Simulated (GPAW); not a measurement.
Write an ASE script for GPAW 26.7.0 that does the following.

```yaml
Task: relaxation of cell and atoms
Functional: PBEsol
Potentials_or_basis: PAW data sets generated in the run's folder for this functional
Cutoff: 600 eV
Basis: pw
k_mesh: 13 × 13 × 13
Occupations: fermi-dirac, width 0.05 eV
Spin: no spin polarisation
Target_pressure: 5 GPa
Maxiter: 150
Optimizer: BFGS
Fmax: 0.02 eV/Å
Max_steps: 60
Target_pressure: 5 GPa
Convergence: density=1e-05 forces=0.0001
```

The structure of Ga lies in Ga.xyz:

```xyz
1
Lattice="-1.3843987196 1.3843987196 2.3112238365 1.3843987196 -1.3843987196 2.3112238365 1.3843987196 1.3843987196 -2.3112238365" Properties=species:S:1:pos:R:3 pbc="T T T"
Ga     0.0000000000      0.0000000000      0.0000000000
```

This isn't the form of Ga at room conditions, which is orthorhombic.

The input as run:

run.py

```python
from ase.filters import FrechetCellFilter
from ase.io import read, write
from ase.optimize import BFGS
from ase.units import GPa
from gpaw import GPAW, PW, setup_paths

setup_paths.insert(0, '.')

atoms = read('Ga.xyz')

calc = GPAW(mode=PW(600),
            xc='PBEsol',
            kpts={'size': (13, 13, 13), 'gamma': True},
            occupations={'name': 'fermi-dirac', 'width': 0.05},
            nbands=7,
            convergence={'density': 1e-05, 'forces': 0.0001},
            maxiter=150,
            txt='gpaw.txt')
atoms.calc = calc
opt = BFGS(FrechetCellFilter(atoms, scalar_pressure=5 * GPa), trajectory='relax.traj', logfile='-')
done = opt.run(fmax=0.02, steps=60)
calc.write('gs.gpw')
write('result.traj', atoms)
print('Converged:', done)
print('Cell:', atoms.cell.cellpar().round(4))
print('Volume:', round(atoms.get_volume(), 4))
print(atoms.get_scaled_positions().round(5))
```

Potentials or basis: PAW data sets generated in the run's folder for this functional, pw.

Launch:

```sh
$ gpaw-setup -f PBEsol Ga
$ OMP_NUM_THREADS=1 python run.py
```

Results of the run:

The relaxed volume is 16.56 Å³/atom and the relaxed cell is a = 2.940 Å, b = 2.940 Å, c = 2.940 Å, α = 124.55°, β = 124.55°, γ = 82.29°. The space group after relaxing (to 0.05 Å) is I4/mmm (No. 139). The energy change on relaxing (the enthalpy is what falls) is +15.3 meV/atom, the ionic steps are 8 and the pressure after relaxing is 4.9 GPa. The band gap on the k mesh is none (metal or under the smearing width).

Caveat: the real-space grid changes only in steps as the cell moves.

Run time: 2.3 min on 1 thread of Arm Neoverse V1, on a shared host, peak memory 0.18 GiB.
